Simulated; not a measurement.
**Rb₃AuO: the gap against volume**

Rb₃AuO, Pm-3m, a = 5.507 Å. The structure is a COD entry; whether it is the stable form wasn't checked. The program: r2SCAN, PAW, 500 eV, Γ-centred 8×8×8 mesh on 5 atoms, Gaussian smearing 0.01 eV; no spin polarisation. Symmetry fixes shape and atoms, so the cell is only scaled; x = ln(V/V0) with V0 = 33.394 Å³/atom. The gap is read at the mesh points alone.

| x | gap y (eV) |
| --- | --- |
| -0.0619 | 0.197 |
| -0.0305 | 0.248 |
| 0.0000 | 0.294 |
| 0.0296 | ? |
| 0.0583 | 0.372 |

**Question.** Fit a straight line to the other rows, give the volume deformation potential of the gap and its pressure coefficient, and predict the missing gap. B0 = 18.4 GPa.

**Answer.** Means x = -0.008525, y = 0.27775; Σ(Δx)² = 0.007870, ΣΔxΔy = 0.01140; the slope is their ratio. y = 0.2901 + 1.449 x. The slope is the deformation potential a = dE_g/d ln V = 1.45 eV, and dE_g/dP = −a/B0 = -78.8 meV/GPa. At x = 0.0296 the fit asked for gives 0.333 eV. The run gave 0.335 eV, so the fit is 0.002 eV too low, within the rms miss on the fitted rows (0.003 eV).

Spin-orbit coupling is left out, which matters for the bands of heavy elements. Semilocal functionals give gaps under the measured ones; changes of the gap mostly carry over better.

Cost: 5 runs of about 3.2 core-minutes in all, on Arm Neoverse V2 (shared hosts).